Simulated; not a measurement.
## Compressing CsTlO: a fit and a missing row

CsTlO, C2/m, a = 14.502 Å, b = 3.877 Å, c = 6.713 Å, β = 106.4°. The structure is a Materials Project entry; whether it is the stable form wasn't checked. The program: PBE, PAW, 420 eV, Γ-centred 8×8×4 mesh on 6 atoms, Gaussian smearing 0.02 eV; no spin polarisation. Shape and atoms are relaxed at each volume; pressure is positive in compression.

| V (Å³/atom) | P (GPa) |
| --- | --- |
| 27.458 | ? |
| 28.364 | 1.12 |
| 29.269 | 0.49 |
| 30.174 | 0.01 |
| 31.079 | -0.36 |
| 31.985 | -0.61 |

Q: Take V0 = 30.174 Å³/atom, count pressures from its P0 = 0.01 GPa, fit the third-order Birch–Murnaghan form to the other rows, and predict the missing pressure.

A: With the Eulerian strain f = ½[(V0/V)^(2/3) − 1] and y = (P − P0)/[3f(1 + 2f)^(5/2)], the form is the line y = B0 + 1.5 B0 (B0′ − 4) f. Rows (f, y): 0.02105, 15.86; 0.01025, 14.84; -0.00975, 13.29; -0.01906, 11.95. Means f = 0.0006225, y = 13.985; Σ(Δf)² = 0.001005, ΣΔfΔy = 0.09380; the slope is their ratio. y = 13.93 + 93.33 f GPa, so B0 = 13.9 GPa and B0′ = 4 + 2 × (93.33)/(3 × 13.93) = 8.47. At V = 27.458, f = 0.03245, y = 16.959 and P = 1.94 GPa. The run gave 1.92 GPa, so the fit is 0.02 GPa too high, a small miss on the scale of the series. The form still works here, 25 % of the fitted range beyond its end. A B0′ outside 2 to 8 is unusual except in layered or molecular crystals, and here it hangs on few rows.

Spin–orbit coupling is left out, which can shift energies with elements as heavy as these.

Wall-clock times with 6 atoms in the input, where recorded: PBE fixed-volume relaxation (5 runs), 2.2 to 2.7 min each; PBE cell relaxation, 3.8 min. They ran on one thread of Arm Neoverse V2. Launch command: `dft run input.yaml --threads 1 --pin off --max-ram 2560MiB --backend cpu --events-out ev --progress --plain --runs-dir out`. The times give a sense of scale, and aren't a controlled comparison. The hosts were shared with other jobs. The program was a development build.
